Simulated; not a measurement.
A crystal relaxed with r2SCAN has space group I-4 (No. 82) and a = 8.516 Å, c = 6.865 Å.

```csv
atom,site,x,y,z
Rb,2b,0.0000,0.0000,0.5000
La,2d,0.0000,0.5000,0.7500
Si,2c,0.0000,0.5000,0.2500
Xx,8g,0.7758,0.6895,0.3680
N,8g,0.7554,0.3435,0.6662
N,8g,0.8779,0.4043,0.0911
```

The r2SCAN gap is indirect, 4.65 eV (Γ–Z (0.25 of the way from Γ) to k = (1/6, -1/3, 1/3)), below the direct gap of 4.66 eV at Γ. Least and direct gap differ so little that the kind isn't settled. A second conduction valley, at Γ, lies only 1 meV higher, so their order isn't settled. The HSE06 gap is indirect, 5.63 eV (Γ–Z (0.25 of the way from Γ) to N), below the direct gap of 5.69 eV at N. With PBE the valence top lies at Γ–Z (0.30 of the way from Γ) and the conduction bottom at Γ, 4.096 eV higher; the smallest vertical gap, at Γ, is 4.100 eV. Least and direct gap differ so little that the kind isn't settled. A second conduction valley, at N, lies only 38 meV higher, so their order isn't settled. Meshes: r2SCAN 6×6×6, HSE06 4×4×4, PBE 6×6×6. r2SCAN's ε∞ is 3.3 along x and y, 2.6 along z.

Question: Which element is Xx?
A. C
B. Sn
C. Ge
D. Pb

Answer: A. Xx is C: RbLaSiC4N8 (I-4) from a database of computed structures. Rb is surrounded by 12 N at 3.38–3.77 Å and 4 C at 3.38 Å; La is surrounded by 8 N at 2.54–2.69 Å; Si is surrounded by 4 N at 1.71 Å; C is surrounded by 2 N at 1.18–1.27 Å and 1 Rb at 3.38 Å; N is surrounded by 1 C at 1.18 Å and 1 La at 2.54 Å and 2 Rb at 3.43–3.77 Å; N is surrounded by 1 C at 1.27 Å and 1 Si at 1.71 Å and 1 La at 2.69 Å and 1 Rb at 3.38 Å.

Calculated for a static, non-magnetic cell.

Spin-orbit coupling is left out.

Where an edge lies off the special points, it is a point of the mesh or the k point where a search put PBE's edge or least direct gap, reused for the other functionals, whose own edges may lie a little apart; PBE's own value is read along its path and can be a few hundredths of an eV high.

Coordinates of k points refer to the reciprocal vectors of the primitive cell of the runs.

For a response run the program warns that the ground state's bands aren't all converged, so ε∞ carries an extra error.

Cost: 7 timed runs behind this (inputs of 15 atoms) took 16 s to 3.4 min of wall time each (median 84 s), on one NVIDIA H100 GPU, with 2 threads of AMD EPYC 7R13 (Zen 3). Among them: r2SCAN single point, 16 s; PBE relaxation, 27 s; PBE band structure, 31 s; r2SCAN relaxation, 84 s; HSE06 single point, 3.4 min. Each time covers all that its run computed. The hosts were shared, so the times are rough. The program was a development build.
